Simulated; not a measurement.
**Se: stiffness from a series of strains**

```xyz
3
Lattice="4.3662 0.0000 0.0000 -2.1831 3.7812 0.0000 0.0000 0.0000 4.9536" Properties=species:S:1:pos:R:3 pbc="T T T"
Se    0.9841    0.0000    1.6512
Se   -0.4921    0.8523    3.3024
Se    1.6910    2.9289    0.0000
```

Atoms are numbered in the order listed.

The cell is COD entry 9012501, as deposited and not checked against the literature; nothing was relaxed.

These are results of DFT, PBE, all-electron LAPW, scalar-relativistic, not measurements.

Numerical set-up: a Γ-centred 6×6×5 k mesh, Fermi–Dirac smearing of 0.03 eV, basis error target 1 meV/atom, no spin polarisation.

The strain is applied along the Cartesian axes of the cell as listed (the other components stay zero). Fractional coordinates are held (clamped ions).

σ is the change of stress from the unstrained cell, whose pressure is 2.77 GPa (positive in compression); in σ tension is positive, so slopes are stress–strain coefficients at that pressure.

Only quantities that a quadratic follows smoothly over the whole series are listed; rougher ones are left out.

```tsv
εxx = εyy	σzz (GPa)	σxx (GPa)
-0.0300	-4.22	-3.07
-0.0100	-1.27	-0.95
0.0000	0.00	0.00
0.0100	1.15	0.88
0.0200	2.20	1.71
0.0300	3.14	2.47
```

(1) Fit the series and read off the stiffness at zero strain.

(2) One run, at εxx = εyy = -0.0200, is withheld. Predict its row.

Results:

(1) Least-squares fits y = p0 + p1 x + p2 x² to the rows give σzz (GPa): p1 = 122, p2 = -600; σxx (GPa): p1 = 92.2, p2 = -330. So C13 + C23 = 122 GPa and C11 + C12 = 92 GPa, for these axes.

(2) The fits give -2.69, -1.98; the run gave -2.67, -1.97.

Run times: 7 timed runs behind this (inputs of 3 atoms) took 44 to 52 s of wall time each (median 47 s), on one thread of Arm Neoverse V2 or Intel Xeon Platinum 8375C (Ice Lake), where recorded. Launch command of the longest: `dft run input.yaml --threads 1 --pin off --max-ram 4096MiB --backend cpu --events-out ev --progress --plain --runs-dir out`. Some hosts were shared with other jobs. The program was a development build.
